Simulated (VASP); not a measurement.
# TaC (Fm-3m) in VASP: further runs, part 2 of 2

VASP 6.6.1.

## (3) Single point, PBE

Input file INCAR:

```
SYSTEM = TaC
PREC     = Accurate       ! precision mode
ENCUT    = 550            ! plane-wave cutoff, eV
EDIFF    = 1E-6           ! SCF threshold, eV
ISMEAR   = 0              ! smearing method
SIGMA    = 0.02           ! smearing width, eV
LREAL    = .False.        ! projectors in reciprocal space
LASPH    = .True.         ! aspherical terms in the spheres
NELM     = 60             ! most SCF steps
ALGO     = Normal         ! electronic algorithm
ISIF     = 2              ! what is computed and relaxed
LWAVE    = .False.        ! write WAVECAR
LCHARG   = .True.         ! write CHGCAR
GGA      = PE             ! functional
LELF     = .True.         ! ELF
LVHAR    = .True.
```

Input file KPOINTS:

```
Automatic mesh
0
Gamma
  10 10 10
  0 0 0
```

Input file POSCAR:

```
TaC
1.0
    0.0000000000      2.2230000000      2.2230000000
    2.2230000000      0.0000000000      2.2230000000
    2.2230000000      2.2230000000      0.0000000000
Ta C
1 1
Direct
    0.0000000000      0.0000000000      0.0000000000
    0.5000000000      0.5000000000      0.5000000000
```

Potentials or basis: VASP PAW PBE potentials, release 64 (Ta_sv_GW, C_GW).

Run with:

```bash
$ cat potpaw_PBE.64/Ta_sv_GW/POTCAR potpaw_PBE.64/C_GW/POTCAR > POTCAR
$ mpirun -np 1 vasp_std > vasp.out
```

OUTCAR:

```text
SYSTEM = TaC
   PREC = Accurate
   ENCUT = 550
   EDIFF = 1E-6
   ISMEAR = 0
   LREAL = .False.
   LASPH = .True.
   NELM = 60
   ISIF = 2
   GGA = PE

 ion  position               nearest neighbor table
   1  0.000  0.000  0.000-   2 2.22   2 2.22   2 2.22   2 2.22   2 2.22   2 2.22
   2  0.500  0.500  0.500-   1 2.22   1 2.22   1 2.22   1 2.22   1 2.22   1 2.22

  LATTYP: Found a face centered cubic cell.
 ALAT       =     4.4460000000

  Lattice vectors:

 A1 = (   0.0000000000,   2.2230000000,   2.2230000000)
 A2 = (   2.2230000000,   0.0000000000,   2.2230000000)
[... 547 lines left out ...]

  FORCE on cell =-STRESS in cart. coord.  units (eV):
  Direction    XX          YY          ZZ          XY          YZ          ZX
  --------------------------------------------------------------------------------------
  -------------------------------------------------------------------------------------
  Total        0.8852421      0.8852421      0.8852421      0.0000000      0.0000000     -0.0000000
  in kB       64.5541620     64.5541620     64.5541620      0.0000000      0.0000000     -0.0000000
  external PRESSURE =      64.5541620 kB  Pullay stress =       0.0000000 kB

 VOLUME and BASIS-vectors are now :
 -----------------------------------------------------------------------------
  energy-cutoff  :      550.00
  volume of cell :       21.97
      direct lattice vectors                 reciprocal lattice vectors
     0.000000000  2.223000000  2.223000000    -0.224921278  0.224921278  0.224921278
     2.223000000  0.000000000  2.223000000     0.224921278 -0.224921278  0.224921278
     2.223000000  2.223000000  0.000000000     0.224921278  0.224921278 -0.224921278

 POSITION                                       TOTAL-FORCE (eV/Angst)
 -----------------------------------------------------------------------------------
      0.00000      0.00000      0.00000         0.000000      0.000000      0.000000
      2.22300      2.22300      2.22300         0.000000     -0.000000      0.000000
 -----------------------------------------------------------------------------------
    total drift:                                0.000000     -0.000000     -0.000000

  FREE ENERGIE OF THE ION-ELECTRON SYSTEM (eV)
  ---------------------------------------------------
  free  energy   TOTEN  =       -24.7273323740 eV

  energy  without entropy=      -24.7271607699  energy(sigma->0) =      -24.72724657
```

OSZICAR:

```text
N       E                     dE             d eps       ncg     rms          rms(c)
DAV:   1     0.114294082906E+03    0.11429E+03   -0.10046E+04  1136   0.146E+03
DAV:   2    -0.232070259239E+02   -0.13750E+03   -0.12833E+03  1428   0.404E+02
DAV:   3    -0.294075828853E+02   -0.62006E+01   -0.59606E+01  1512   0.805E+01
DAV:   4    -0.295097140490E+02   -0.10213E+00   -0.10193E+00  1292   0.127E+01
DAV:   5    -0.295133813238E+02   -0.36673E-02   -0.36664E-02  1712   0.184E+00    0.547E+01
DAV:   6    -0.248007032973E+02    0.47127E+01   -0.19604E+01  1612   0.364E+01    0.601E+01
DAV:   7    -0.247639342483E+02    0.36769E-01   -0.41715E-01  1352   0.632E+00    0.231E+01
DAV:   8    -0.247309621781E+02    0.32972E-01   -0.81532E-02  1716   0.353E+00    0.808E+00
DAV:   9    -0.247274857581E+02    0.34764E-02   -0.19275E-02  1640   0.158E+00    0.886E-01
DAV:  10    -0.247273204650E+02    0.16529E-03   -0.14644E-03  1248   0.426E-01    0.140E-01
DAV:  11    -0.247273325307E+02   -0.12066E-04   -0.38237E-05  1456   0.816E-02    0.116E-01
DAV:  12    -0.247273323740E+02    0.15663E-06   -0.19573E-06  1124   0.166E-02
   1 F= -.24727332E+02 E0= -.24727247E+02  d E =-.171604E-03
```

It took 29 s on 1 thread of AMD EPYC, shared host; peak memory 0.12 GiB.

Results:

| Item | Value |
| --- | --- |
| Free energy | -24.7273 eV |
| Pressure | 6.5 GPa |
| Band gap on the k mesh | none (metal or under the smearing width) |

Levels at points of the mesh, in eV from the Fermi level:
```
           k point  band 7  band 8  band 9  band 10  band 11  band 12
(0.00, 0.00, 0.00)   -1.26   -1.26   -0.42    -0.42    -0.42     0.75
(0.50, 0.00, 0.00)   -5.44   -5.44    2.84     2.84     3.82     5.44
(0.50, 0.50, 0.00)   -4.50   -1.69   -1.69     2.73     4.23     4.23
```

## (4) Single point, PBE

Input file run.py:

```python
from ase import Atoms
from ase.calculators.vasp import Vasp
from ase.dft.bandgap import bandgap

atoms = Atoms(
    ['Ta', 'C'],
    cell=[[0.0, 2.223, 2.223], [2.223, 0.0, 2.223], [2.223, 2.223, 0.0]],
    scaled_positions=[[0.0, 0.0, 0.0], [0.5, 0.5, 0.5]],
    pbc=True,
)
calc = Vasp(
    directory='calc',
    xc='pbe',
    pp='PBE',
    setups='gw',
    prec='Accurate',
    encut=550,
    ediff=1e-07,
    ismear=0,
    sigma=0.02,
    lreal=False,
    lasph=True,
    nelm=80,
    algo='Normal',
    isif=2,
    lwave=False,
    lcharg=True,
    lelf=True,
    lvhar=True,
    kpts=[10, 10, 10],
    gamma=True,
)
atoms.calc = calc

print('energy (eV):', atoms.get_potential_energy())
print('free energy (eV):', atoms.get_potential_energy(force_consistent=True))
print('forces (eV/A):')
print(atoms.get_forces())
print('stress (eV/A^3, Voigt):', atoms.get_stress())
print('Fermi level (eV):', calc.get_fermi_level())
gap, top, bottom = bandgap(calc)
print('band gap (eV):', gap, 'from (spin, k, band)', top, 'to', bottom)
```

Potentials or basis: VASP PAW PBE potentials, release 64 (Ta_sv_GW, C_GW).

Run with:

```bash
$ python run.py
```

Standard output:

```text
energy (eV): -24.72724669
free energy (eV): -24.7273325
forces (eV/A):
[[-0.  0.  0.]
 [ 0. -0. -0.]]
stress (eV/A^3, Voigt): [-0.04024732 -0.04024732 -0.04024732 -0.         -0.         -0.        ]
Fermi level (eV): 12.50668872
band gap (eV): 0.0 from (spin, k, band) (None, None, None) to (None, None, None)
```

OUTCAR:

```text
ENCUT = 550.000000
   EDIFF = 1.00e-07
   GGA = PE
   PREC = Accurate
   ISIF = 2
   ISMEAR = 0
   NELM = 80
   LASPH = .TRUE.
   LREAL = .FALSE.

 ion  position               nearest neighbor table
   1  0.000  0.000  0.000-   2 2.22   2 2.22   2 2.22   2 2.22   2 2.22   2 2.22
   2  0.500  0.500  0.500-   1 2.22   1 2.22   1 2.22   1 2.22   1 2.22   1 2.22

  LATTYP: Found a face centered cubic cell.
 ALAT       =     4.4460000000

  Lattice vectors:

 A1 = (   0.0000000000,   2.2230000000,   2.2230000000)
 A2 = (   2.2230000000,   0.0000000000,   2.2230000000)
 A3 = (   2.2230000000,   2.2230000000,   0.0000000000)

Analysis of symmetry for initial positions (statically):
=====================================================================
 Subroutine PRICEL returns:
 Original cell was already a primitive cell.

 Routine SETGRP: Setting up the symmetry group for a
 face centered cubic supercell.

 Subroutine GETGRP returns: Found 48 space group operations
 (whereof 48 operations were pure point group operations)
 out of a pool of 48 trial point group operations.

The static configuration has the point symmetry O_h .

Analysis of symmetry for dynamics (positions and initial velocities):
=====================================================================
 Subroutine PRICEL returns:
 Original cell was already a primitive cell.

 Routine SETGRP: Setting up the symmetry group for a
 face centered cubic supercell.

 Subroutine GETGRP returns: Found 48 space group operations
 (whereof 48 operations were pure point group operations)
 out of a pool of 48 trial point group operations.

The dynamic configuration has the point symmetry O_h .

 Subroutine INISYM returns: Found 48 space group operations
 (whereof 48 operations are pure point group operations),
 and found     1 'primitive' translations

----------------------------------------------------------------------------------------

                                     Primitive cell

  volume of cell :      21.9709

  direct lattice vectors                    reciprocal lattice vectors
     0.000000000  2.223000000  2.223000000    -0.224921278  0.224921278  0.224921278
     2.223000000  0.000000000  2.223000000     0.224921278 -0.224921278  0.224921278
     2.223000000  2.223000000  0.000000000     0.224921278  0.224921278 -0.224921278

  length of vectors
     3.143796749  3.143796749  3.143796749     0.389575080  0.389575080  0.389575080

  position of ions in fractional coordinates (direct lattice)
     0.000000000  0.000000000  0.000000000
     0.500000000  0.500000000  0.500000000

  ion indices of the primitive-cell ions
   primitive index   ion index
                 1           1
                 2           2
[... 86 lines left out ...]
   EFERMI =   0.00;   METHOD = LEGACY
   ISMEAR =     0;   SIGMA  =   0.02  broadening in eV -4-tet -1-fermi 0-gaus
   EFERMI_NEDOS =   21; number of points for ismear=-14 and -15
   IALGO  =     38    algorithm
   IMIX   =      4    mixing-type and parameters
     AMIX     =   0.40;   BMIX     =  1.00
     AMIX_MAG =   1.60;   BMIX_MAG =  1.00
  volume/ion in A,a.u.               =      10.99        74.13
  Fermi-wavevector in a.u.,A,eV,Ry     =   1.502940  2.840145 30.733234  2.258829
  Thomas-Fermi vector in A             =   2.614115
   LORBIT       =      0    0 simple, 1 ext, 2 COOP (PROOUT), +10 PAW based schemes
   GGA     = PE    functional components
   LHFCALC =     F    Hartree Fock is set to
   AEXX    =    0.0000 exact exchange contribution
   IVDW    =     0    specifies the selected vdW correction
   LEPSILON=     F    determine dielectric tensor
   LRPA    =     F    only Hartree local field effects (RPA)
 non-spin polarized calculation
 Gauss-broadening in eV      SIGMA  =   0.02
  energy-cutoff  :      550.00
  volume of cell :       21.97
 maximum number of plane-waves:       656
   NGX = 13   NGY = 13   NGZ = 13

 number of electron      16.9999998 magnetization

 Free energy of the ion-electron system (eV)
  ---------------------------------------------------
  ext. energy  EPLUGINS =         0.00000000
  ---------------------------------------------------
  free energy    TOTEN  =       -24.72733250 eV

  energy without entropy =      -24.72716089  energy(sigma->0) =      -24.72724669

 E-fermi :  12.5067     XC(G=0): -13.5587

 val. band max:       12.5021825040   @ k =   0.2000   0.0000   0.0000
 cond. band min:      12.6970730729   @ k =  -0.4000   0.3000   0.0000
 fundamental gap:      0.1948905689
 Fermi energy:        12.5066887216

 k-point     1 :       0.0000    0.0000    0.0000
  band No.  band energies     occupation
      1     -56.2494      2.00000
      2     -22.4474      2.00000
      3     -22.4474      2.00000
      4     -22.4474      2.00000
      5      -2.2670      2.00000
      6      11.2471      2.00000
      7      11.2471      2.00000
      8      11.2471      2.00000
      9      12.0847      2.00000
     10      12.0847      2.00000
     11      12.0847      2.00000
     12      13.2567      0.00000
[... 331 lines left out ...]
 k-point    24 :       0.4000    0.3000    0.0000
  band No.  band energies     occupation
      1     -56.1986      2.00000
      2     -22.9814      2.00000
      3     -22.6641      2.00000
      4     -22.6415      2.00000
      5       0.0917      2.00000
      6       6.5433      2.00000
      7       8.2246      2.00000
      8       9.8669      2.00000
      9      10.7364      2.00000
     10      15.3630      0.00000
     11      16.6385      0.00000
     12      16.8590      0.00000

 [... further k-points ...]

------------------------ aborting loop because EDIFF is reached ----------------------------------------

  FORCE on cell =-STRESS in cart. coord.  units (eV):
  Direction    XX          YY          ZZ          XY          YZ          ZX
  --------------------------------------------------------------------------------------
  -------------------------------------------------------------------------------------
  Total        0.8842705      0.8842705      0.8842705     -0.0000000      0.0000000      0.0000000
  in kB       64.4833094     64.4833094     64.4833094     -0.0000000      0.0000000      0.0000000
  external PRESSURE =      64.4833094 kB  Pullay stress =       0.0000000 kB

 VOLUME and BASIS-vectors are now :
 -----------------------------------------------------------------------------
  energy-cutoff  :      550.00
  volume of cell :       21.97
      direct lattice vectors                 reciprocal lattice vectors
     0.000000000  2.223000000  2.223000000    -0.224921278  0.224921278  0.224921278
     2.223000000  0.000000000  2.223000000     0.224921278 -0.224921278  0.224921278
     2.223000000  2.223000000  0.000000000     0.224921278  0.224921278 -0.224921278

 POSITION                                       TOTAL-FORCE (eV/Angst)
 -----------------------------------------------------------------------------------
      0.00000      0.00000      0.00000        -0.000000      0.000000      0.000000
      2.22300      2.22300      2.22300         0.000000     -0.000000     -0.000000
 -----------------------------------------------------------------------------------
    total drift:                                0.000000     -0.000000     -0.000000

  FREE ENERGIE OF THE ION-ELECTRON SYSTEM (eV)
  ---------------------------------------------------
  free  energy   TOTEN  =       -24.7273324959 eV

  energy  without entropy=      -24.7271608917  energy(sigma->0) =      -24.72724669
```

INCAR:

```text
ENCUT = 550.000000
SIGMA = 0.020000
EDIFF = 1.00e-07
ALGO = Normal
GGA = PE
PREC = Accurate
ISIF = 2
ISMEAR = 0
NELM = 80
LASPH = .TRUE.
LCHARG = .TRUE.
LELF = .TRUE.
LVHAR = .TRUE.
LWAVE = .FALSE.
LREAL = .FALSE.
```

Wall time 40 s (1 thread of AMD EPYC, shared host); peak memory 0.12 GiB.

Results:

```yaml
Free_energy: -24.7273 eV
Pressure: 6.4 GPa
Band_gap_on_the_k_mesh: none (metal or under the smearing width)
```

Spin-orbit coupling is left out, which matters for the levels of Ta.

## (5) Single point, revPBE, spin-orbit coupling, no magnetisation

Input file run.py:

```python
from ase.calculators.vasp import Vasp
from ase.dft.bandgap import bandgap
from ase.io import read

atoms = read('POSCAR')
calc = Vasp(
    directory='calc',
    xc='revpbe',
    pp='PBE',
    setups={'base': 'minimal', 'Ta': '_pv', 'C': '_h'},
    prec='Accurate',
    encut=900,
    ediff=1e-06,
    ismear=0,
    sigma=0.05,
    lreal=False,
    lasph=True,
    nelm=60,
    algo='Normal',
    isif=2,
    lwave=False,
    lcharg=False,
    lorbit=11,
    lsorbit=True,
    gga_compat=False,
    lmaxmix=4,
    kpts=[7, 7, 7],
    gamma=True,
)
atoms.calc = calc

print('energy (eV):', atoms.get_potential_energy())
print('free energy (eV):', atoms.get_potential_energy(force_consistent=True))
print('forces (eV/A):')
print(atoms.get_forces())
print('stress (eV/A^3, Voigt):', atoms.get_stress())
print('Fermi level (eV):', calc.get_fermi_level())
gap, top, bottom = bandgap(calc)
print('band gap (eV):', gap, 'from (spin, k, band)', top, 'to', bottom)
```

POSCAR is that of step 3.

Potentials or basis: VASP PAW PBE potentials, release 64 (Ta_pv, C_h).

Run with:

```bash
$ python run.py
```

Wall time 4.9 min (1 thread of AMD EPYC, shared host); peak memory 0.33 GiB.

It converged, with:

```yaml
Free_energy: -22.0342 eV
Pressure: 10.7 GPa
Valence_electrons_inside_the_program's_atomic_spheres: Ta 8.98; C 1.42
```

Caveat: the cutoff is under 1.25 times the usual one of these potentials, so pressure, stress and relaxed cells hold a basis-set (Pulay) error; the PAW data sets were made with another functional, which shifts forces and pressure a little.

## (6) Relaxation of the atoms, PBE+D4, spin-orbit coupling, no magnetisation (cell strained at random at fixed volume)

Input file INCAR:

```
ALGO = Fast
EDIFF = 1E-6
EDIFFG = -0.01
ENCUT = 500
GGA = PE
GGA_COMPAT = F
IBRION = 2
ISIF = 2
ISMEAR = -5
IVDW = 13
LASPH = T
LCHARG = F
LMAXMIX = 4
LORBIT = 11
LREAL = F
LSORBIT = T
LWAVE = F
MAGMOM = 0 0 0 0 0 0
NELM = 80
NSW = 40
PREC = Accurate
SIGMA = 0.05
```

Input file KPOINTS:

```
k-points
0
Gamma
  7 7 7
```

Input file POSCAR:

```
TaC
1.0
   -0.0188110000      2.2063540000      2.1766900000
    2.2366100000     -0.0563880000      2.2142680000
    2.2011610000      2.2084820000     -0.0209390000
Ta C
1 1
Selective dynamics
Direct
    0.0000000000      0.0000000000      0.0000000000  F F F
    0.5000000000      0.5000000000      0.5000000000  T T T
```

Potentials or basis: VASP PAW PBE potentials, release 64 (Ta, C).

Run with:

```bash
$ cat potpaw_PBE.64/Ta/POTCAR potpaw_PBE.64/C/POTCAR > POTCAR
$ mpirun -np 1 vasp_ncl > vasp.out
```

OUTCAR:

```text
EDIFF = 1E-6
   EDIFFG = -0.01
   ENCUT = 500
   GGA = PE
   IBRION = 2
   ISIF = 2
   ISMEAR = -5
   IVDW = 13
   LASPH = T
   LORBIT = 11
   LREAL = F
   LSORBIT = T
   NELM = 80
   NSW = 40
   PREC = Accurate

 ion  position               nearest neighbor table
   1  0.000  0.000  0.000-   2 2.21   2 2.21   2 2.23   2 2.23   2 2.24   2 2.24
   2  0.500  0.500  0.500-   1 2.21   1 2.21   1 2.23   1 2.23   1 2.24   1 2.24

  LATTYP: Found a triclinic cell.
 ALAT       =     5.4370447554
 B/A-ratio  =     0.5745320191
 C/A-ratio  =     0.8224938909
[... 756 lines left out ...]
     0.0000000     0.0000000     0.0000000     0.0000000     0.0000000
     0.0000000     0.0000000     0.0000000     0.0000000     0.0000000
 l=   3
     0.0000000     0.0000000     0.0000000     0.0000000     0.0000000     0.0000000     0.0000000
     0.0000000     0.0000000     0.0000000     0.0000000     0.0000000     0.0000000     0.0000000
     0.0000000     0.0000000     0.0000000     0.0000000     0.0000000     0.0000000     0.0000000
     0.0000000     0.0000000     0.0000000     0.0000000     0.0000000     0.0000000     0.0000000
     0.0000000     0.0000000     0.0000000     0.0000000     0.0000000     0.0000000     0.0000000
     0.0000000     0.0000000     0.0000000     0.0000000     0.0000000     0.0000000     0.0000000
     0.0000000     0.0000000     0.0000000     0.0000000     0.0000000     0.0000000     0.0000000

 total charge

# of ion       s       p       d       tot
------------------------------------------
    1        0.595   1.018   3.583   5.196
    2        0.867   1.587   0.000   2.454
--------------------------------------------------
tot          1.462   2.605   3.583   7.650

 magnetization (x)

# of ion       s       p       d       tot
------------------------------------------
    1       -0.000   0.000   0.000   0.000
    2       -0.000  -0.000   0.000  -0.000
--------------------------------------------------
tot         -0.000  -0.000   0.000   0.000

 magnetization (y)

# of ion       s       p       d       tot
------------------------------------------
    1        0.000  -0.000  -0.000  -0.000
    2        0.000  -0.000   0.000  -0.000
--------------------------------------------------
tot          0.000  -0.000  -0.000  -0.000

 magnetization (z)

# of ion       s       p       d       tot
------------------------------------------
    1       -0.000  -0.000  -0.000  -0.000
    2       -0.000   0.000   0.000   0.000
--------------------------------------------------
tot         -0.000   0.000  -0.000  -0.000
```

Run time: 5.2 min. Hardware: 1 thread of AMD EPYC, shared host; peak memory 0.24 GiB.

Results:

```yaml
Free_energy: -22.9375 eV
Pressure_after_relaxing: 2.3 GPa
Valence_electrons_inside_the_program's_atomic_spheres: Ta 5.20; C 2.45
Dispersion_energy_per_atom: -0.299 eV
```

Final structure:
```xyz
2
Lattice="-0.0188 2.2064 2.1767 2.2366 -0.0564 2.2143 2.2012 2.2085 -0.0209" Properties=species:S:1:pos:R:3 pbc="T T T"
Ta    0.0000    0.0000    0.0000
C     2.2095    2.1792    2.1850
```

Caveat: the relaxation stopped at its first step, so nothing moved.

## (7) Summary

```csv
task,level,potentials or basis,spin,cell,k mesh,cutoff (eV),smearing,atoms held fixed (from 0),other keys,pressure (GPa)
single point,PBE,"VASP PAW PBE potentials, release 64 (Ta_sv_GW, C_GW)",off,as given,10 × 10 × 10,550,gaussian 0.02 eV,-,-,6.4
single point,revPBE,"VASP PAW PBE potentials, release 64 (Ta_pv, C_h)","SOC, no magnetisation",as given,7 × 7 × 7,900,gaussian 0.05 eV,-,ALGO = Normal,10.7
relaxation of the atoms,PBE+D4,"VASP PAW PBE potentials, release 64 (Ta, C)","SOC, no magnetisation",atoms relaxed from: cell strained at random at fixed volume,7 × 7 × 7,500,tetrahedron,[0],-,2.3
```

Caveats: the cutoff is under 1.25 times the usual one of these potentials, so pressure, stress and relaxed cells hold a basis-set (Pulay) error (some runs); the PAW data sets were made with another functional, which shifts forces and pressure a little (some runs); the relaxation stopped at its first step, so nothing moved (some runs).

Total energies depend on the potentials used, so only differences within one code and one set of settings carry meaning.
